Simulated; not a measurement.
A plane-wave DFT run (scalar-relativistic PAW potentials unless the input names others): input and command.

```yaml
crystal:
  lattice:
    - [4.2293185591, 0.0, 0.0]
    - [0.0, 4.2293185591, 0.0]
    - [0.0, 0.0, 4.2293185591]
  atoms:
    - { symbol: Zr, position: [0.0, 0.0, 0.0] }
    - { symbol: Al, position: [0.0, 0.5, 0.5] }
    - { symbol: Al, position: [0.5, 0.0, 0.5] }
    - { symbol: Al, position: [0.5, 0.5, 0.0] }
basis:
  ecutwfc: 420
kpoints:
  mp_grid: { grid: [10, 10, 10] }
hamiltonian:
  xc: pbesol
scf:
  occupations: { method: gaussian, width: 0.1 }
  max_iter: 3
output:
  forces: true
  eigenvalues: true
  stress: true
```

```bash
dft run input.yaml --threads 1 --pin off --max-ram 1331MiB --backend cpu --events-out ev --progress --plain --runs-dir out
```

Abridged log:
```
Basis set: ecut = 420 eV, 1419 PW (Γ), exchange–correlation on 60×60×60 points (8 copies of the dense FFT grid, shifted against one another)
Bands: 15, of which v1, the nominal top of the filled ones, is band 11 counted from 1 (10 counted from 0)
Symmetry: 48 space group operations
k-points: 56 of 1000
SCF iter   1: F=—  HF=-5703.919918 eV  |F-HF|=—  |Δ(HF+E_count)|=         —  Δρ=3.28e-3  dr2=1.90e-2  ethr=1.77e-3  ⟨swp⟩=3.9  Hψ=9513  notcnv=0
SCF iter   2: F=—  HF=-5703.916789 eV  |F-HF|=—  |Δ(HF+E_count)|=   3.13e-3  Δρ=1.69e-3  dr2=2.76e-3  ethr=9.04e-5  ⟨swp⟩=3.1  Hψ=4843  notcnv=0
SCF iter   3: F=—  HF=-5703.916497 eV  |F-HF|=—  |Δ(HF+E_count)|=   2.91e-4  Δρ=5.60e-4  dr2=2.10e-4  ethr=1.31e-5  ⟨swp⟩=3.0  Hψ=4432  notcnv=0
```

Problem. What should be changed?

Solution. The fault is too few SCF iterations (scf.max_iter: not typed → 3, the first being the value of the sound run). Setting it back cures it. The log, from which this was withheld above, says: «Error: did not converge after 3 iterations: dr2 = 2.10e-4 (threshold 1.00e-7), under the density mixer `msr1`, which `scf.mixing.algorithm: auto` chose by the deck's other keys (type `scf.mixing.algorithm: msr1` to keep it); raise `scf.max_iter`, which need not help a stalled SCF, or adjust the mixing (`scf.mixing`) or, under a smearing, its width (`scf.occupations.width` …» The run stopped without converging. A reference run from the same start on usual settings converged with pressure -9.84 GPa, largest force 0.000 eV/Å, no gap on the mesh.

Run times: of two timed runs behind this (inputs of 4 atoms; 1 unconverged or failed), the shorter lasted 6.8 s of wall time and the longer 7.8 s, on one thread (processor not recorded). The program was a development build.
